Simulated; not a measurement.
**From the elastic tensor of InGaN2 at 15 GPa (stress–strain coefficients) to moduli and sound speeds**

The calculation used DFT LDA, scalar-relativistic, plane waves, PAW. Cutoff 420 eV, 12×12×8 k-points (Γ-centred), fixed occupations. No spin polarisation.

Symmetry: P3m1, No. 156, trigonal system. The conventional cell has a = 3.228 Å, b = 3.228 Å, c = 5.343 Å, α = 90.00°, β = 90.00°, γ = 120.00°. In (site symmetry 3m) has 4 N at 2.04 to 2.09 Å as nearest neighbours. Ga (site symmetry 3m) has 4 N at 1.86 to 1.95 Å as nearest neighbours. Around N (site symmetry 3m) lie 1 Ga at 1.86 Å and 3 In at 2.04 Å. N (site symmetry 3m) is surrounded by 3 Ga at 1.95 Å and 1 In at 2.09 Å.

Other phases may be more stable at this pressure. The bands were filled as in an insulator; under compression the gap may have closed between mesh points.

Relaxed-ion constants (GPa, on the Cartesian axes of the calculation):
```
322.8 178.0 164.8  -3.2   0.0   0.0
178.0 322.8 164.8   3.2   0.0   0.0
164.8 164.8 413.3   0.0   0.0   0.0
 -3.1   3.1   0.0  54.2   0.0   0.0
  0.0   0.0   0.0   0.0  54.2  -3.1
  0.0   0.0   0.0   0.0  -3.2  72.4
```

Density 7.318 g/cm³; 4 atoms in 48.23 Å³.

The values that follow are for a polycrystal of randomly turned grains, by Hill's mean where one number stands.

With S = C⁻¹: B_V = (C11+C22+C33+2(C12+C13+C23))/9, G_V = (C11+C22+C33−C12−C13−C23+3(C44+C55+C66))/15, 1/B_R = S11+S22+S33+2(S12+S13+S23), 15/G_R = 4(S11+S22+S33−S12−S13−S23)+3(S44+S55+S66); Hill is their mean. Then v_l = √((B+4G/3)/ρ), v_t = √(G/ρ), v_m = [(2/v_t³+1/v_l³)/3]^(−1/3) and Θ = (ħ/k_B)·v_m·(6π²n/V)^(1/3) for n atoms in the volume V; E = 9BG/(3B+G), ν = (3B−2G)/(2(3B+G)) and A^U = 5G_V/G_R + B_V/B_R − 6.

| Quantity | Value |
| --- | --- |
| Bulk modulus, Voigt / Reuss / Hill | 230.4 / 228.4 / 229.4 GPa |
| Shear modulus, Voigt / Reuss / Hill | 72.9 / 67.8 / 70.4 GPa |
| Young's modulus | 192 GPa |
| Poisson ratio | 0.361 |
| Pugh ratio B/G | 3.26 |
| Universal anisotropy index | 0.38 |
| Longitudinal and transverse sound speeds | 6646 and 3101 m/s |
| Debye temperature from the mean sound speed | 453 K |

Whether InGaN2 exists in this form wasn't checked.

Cost: 1 run of about 5.9 core-minutes, on AMD EPYC 9R45 (Zen 5) (shared hosts).

The compound resists compression far better than shear, and it is stiffest along c, where C33 is 413.3 GPa against 322.8 GPa for C11. Bonds parallel to c take up axial strain directly by stretching, whereas in-plane strain and shear can be accommodated largely by softer bond bending. The bond lengths suggest a size misfit between the cations: the shared basal lattice stretches the Ga–N bonds and compresses the In–N bonds within the layers, while the axial bonds respond in the opposite sense. Pressure probably widens the gap between bulk and shear moduli, since tetrahedral nitrides tend to lose shear rigidity as they approach denser, more highly coordinated structures. The large Pugh ratio therefore shouldn't be read as evidence of ductility; that rule comes from metals, and directional, polar covalent bonds usually hinder dislocation motion. The tensor is positive definite, so the crystal withstands small homogeneous strains at this pressure, but this doesn't exclude phonon instabilities at finite wavevector.
